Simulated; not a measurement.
## SbAs under strain

These are results of DFT PBEsol, scalar-relativistic, plane waves, PAW, not measurements. Settings: 420 eV cutoff, 10×10×8 k-mesh, Gaussian smearing of 0.10 eV, no spin polarisation.

Starting point, cell and atoms relaxed:

```
Sb As
1.0
     2.88163    2.88163    0.00000
    -2.88163    2.88163    0.00000
     0.00000    0.00000    5.76325
Sb As
2 2
Direct
  0.50000 0.50000 0.00000
  0.00000 0.00000 0.50000
  0.00000 0.00000 0.00000
  0.50000 0.50000 0.50000
```

Deformation: all cell vectors scaled alike, the atoms relaxed, all within the symmetry that the strain leaves. Energies are extrapolated to zero smearing. On this cell's mesh the reference holds a stress of up to 0.28 GPa.

```
strain (%)  ΔE (meV/atom) a (Å) b (Å) c (Å)
      -6.0          222.5  3.831  3.831  5.417
      -4.0           91.8  3.912  3.912  5.533
      -2.0           21.4  3.994  3.994  5.648
      +0.0            0.0  4.075  4.075  5.763
      +2.0           19.0  4.157  4.157  5.879
      +4.0           71.0  4.238  4.238  5.994
      +6.0          149.5  4.320  4.320  6.109
```

(1) What stiffness (1/V) d²E/dε² at zero strain does a cubic fit over all points give?

Answers

(1) A cubic fit gives (1/V) d²E/dε² = 693 GPa at zero strain (nine times the bulk modulus at fixed shape).

Time and hardware: 7 of the runs behind this (PBEsol single point; inputs of 4 atoms) needed 18 to 23 s of wall time each (median 20 s), on one thread (processor not recorded). The program was a development build.
